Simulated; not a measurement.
Structure: a 4-atom cell of HBr started from a crystallographic database with hydrogen sites as listed, at its r2SCAN+rVV10 minimum. The symmetry is Cmc2_1 (No. 36, orthorhombic); conventional cell a = 6.113 Å, b = 5.226 Å, c = 5.383 Å, 21.49 Å³ an atom. H is surrounded by 1 Br at 1.45 Å; Br is surrounded by 1 H at 1.45 Å.

```
H Br
1.0
     3.05628   -2.61301    0.00000
     3.05628    2.61301    0.00000
     0.00000    0.00000    5.38278
H Br
2 2
Direct
  0.94010 0.05990 0.18434
  0.05990 0.94010 0.68434
  0.74271 0.25729 0.99466
  0.25729 0.74271 0.49466
```

The questions ask for values computed with a PAW code on this geometry. No spin polarisation and no zero-point or thermal motion.

Given (6×6×6 mesh): The r2SCAN gap is direct at Γ: 5.24 eV. A second conduction valley, at Y, lies only 30 meV higher, so their order isn't settled.

Task: How does the gap change from r2SCAN to LC-ωPBE (4×4×4)?

Result: With LC-ωPBE the gap is 11.25 eV and direct, at Γ. The gap differs by +6.01 eV from r2SCAN's.

Task: How does the gap change from r2SCAN to Hartree-Fock (4×4×4)?

Result: Hartree-Fock gives a direct gap of 12.87 eV at Γ. The gap differs by +7.63 eV from r2SCAN's.

Task: Order these levels by the gap that they give, smallest first.
A. DDH-PBE0
B. LDA
C. LC-ωPBE
D. PBE0
E. PBE
F. r2SCAN
G. Hartree-Fock
H. HSE06

Result: B (4.22 eV), E (4.61 eV), F (5.24 eV), H (5.93 eV), D (6.65 eV), A (7.40 eV), C (11.25 eV), G (12.87 eV).

Task: What does G0W0@PBE with 637 empty bands, a screening cutoff of 220 eV and a 4×4×4 mesh give?

Result: 7.28 eV (PBE's gap over the path plus the quasiparticle shift read on the mesh). The quasiparticle gap on this mesh is 7.28 eV (direct at Γ), against 4.61 eV from PBE: +2.67 eV. Renormalisation factors Z lie between 0.79 and 0.84. The G0W0 figures hold for the stated bands, cutoff and mesh and aren't extrapolated.

Task: Roughly how does the cost of the LDA run (6×6×6) compare with r2SCAN's (6×6×6)?

Result: About 0.5 times as much (3 core-seconds against 7 core-seconds, on 2 threads of AMD EPYC 9R45 96-Core Processor (Zen 5), on a shared host).

Task: What are ε∞ and the Born charges with PBE?

Result: ε∞: 2.48, 3.08 and 3.23 along x, y and z. Born charges, averaged over directions: H +0.53, Br -0.53 e.

Spin-orbit coupling is left out.

The meshes of the hybrids are coarse, so their gaps aren't converged to the digits shown.
